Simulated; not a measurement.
Runs of the program on BN. It takes space group P6_3mc (No. 186, hexagonal). Conventional cell: a = 2.554 Å, b = 2.554 Å, c = 4.227 Å, α = 90.00°, β = 90.00°, γ = 120.00°. Around N (site symmetry 3m) lie 4 B at 1.57 to 1.58 Å. B (site symmetry 3m) has 4 N at 1.57 to 1.58 Å as nearest neighbours. Measurements of this composition are mostly on another form, of space group No. 194.

```tsv
task	level	potentials or basis	cutoff (eV)	basis error allowed	gap on the mesh (eV)	pressure (GPa)	V0 of scaled cells (Å³/atom)	B0 (GPa)	largest force (eV/Å)
equation of state	PBE	all-electron LAPW, scalar-relativistic	-	0.001 eV/atom	-	-	5.97	372	-
single point	PBEsol	all-electron LAPW, scalar-relativistic	448	0.001 eV/atom	4.98	-5.9	-	-	0.01
band structure	PBEsol	all-electron LAPW, scalar-relativistic	409	0.002 eV/atom	4.98	-5.9	-	-	0.01
equation of state	r2SCAN	all-electron LAPW, scalar-relativistic	-	0.002 eV/atom	-	-	(a)	391	-
band structure	PBEsol	all-electron PAW datasets made for the crystal	520	-	4.98	-5.9	-	-	0.01
```

Alike in all rows: no spin polarisation; cell as given; k mesh 12 × 12 × 6; smearing fermi-dirac 0.05 eV.

Question: Fill in the values left out.

Answer: (a) 5.90.

Caveats: the cell was scaled at fixed shape and fractional positions, which overstates the stiffness of a crystal with free parameters, most of all of layers and chains (some runs).

A k mesh can miss the band edges.

Not every run made on this cell is shown here.

Wall time of the runs with 4 atoms in the input: PBEsol band structure (2 runs), 14 to 27 s each; PBEsol single point, 23 s; PBE equation of state, 83 s; r2SCAN equation of state, 97 s. They ran on 2 threads of various Arm Neoverse and Intel Xeon processors. The times give a sense of scale, and aren't a controlled comparison. The hosts were shared with other jobs. The program was a development build.
